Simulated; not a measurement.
ZrS$_{2}$: energy along a strain

ZrS$_{2}$, P-3m1, a = 3.635 Å, c = 5.723 Å. The program: PBE+D3(BJ), PAW, 420 eV, Γ-centred 12×12×6 mesh on 3 atoms, Gaussian smearing 0.05 eV; no spin polarisation. Cell vectors (Å): 3.635 0.000 0.000; -1.818 3.148 0.000; 0.000 0.000 5.723. The cell is strained by x per cent times the pattern (1 0 0 0 0 0) in the order xx yy zz yz xz xy (engineering shears), with fractional coordinates held. y is the free energy over the start, V0 = 21.829 Å³/atom. Points with a strain past 8.5 % were computed too (3) and aren't used here.

```
x (%) y (meV/atom)
-7.50             ?
-5.00         34.88
-2.50          8.18
 0.00          0.00
 2.50          7.53
 5.00         28.33
 7.50         60.29
```

Task: Fit y = c2 x² + c3 x³ to the other rows, get the stiffness along the pattern, and predict the missing energy.

Result: Least squares on the rows shown. y = 1.2648 x² − 0.025790 x³. The clamped-ion stiffness p·C·p = 2 × 12.65 eV × 160.2 / 21.829 Å³ = 186 GPa, which is C11 in these axes. At x = -7.50 the fit asked for gives 82.03 meV/atom. The run gave 83.28 meV/atom, so the fit is 1.25 meV/atom too low, 1.5 % of the span of the series, against an rms of 0.07 meV/atom on the fitted rows. The row lies outside the fitted range. With a term in x⁴ added, a fit to the same known rows predicts 82.37 meV/atom, which recovers part of the miss; the known rows don't hold the rest.

Cost: 10 of the runs behind this (PBE+D3(BJ) single point; inputs of 3 atoms) needed 6.9 to 27 s of wall time each (median 17 s), on one thread of AMD EPYC 7R43 (Zen 3). Launch command: `dft run input.yaml --threads 1 --pin off --max-ram 2560MiB --backend cpu --events-out ev --progress --plain --runs-dir out`. The hosts were shared with other jobs. The program was a development build.
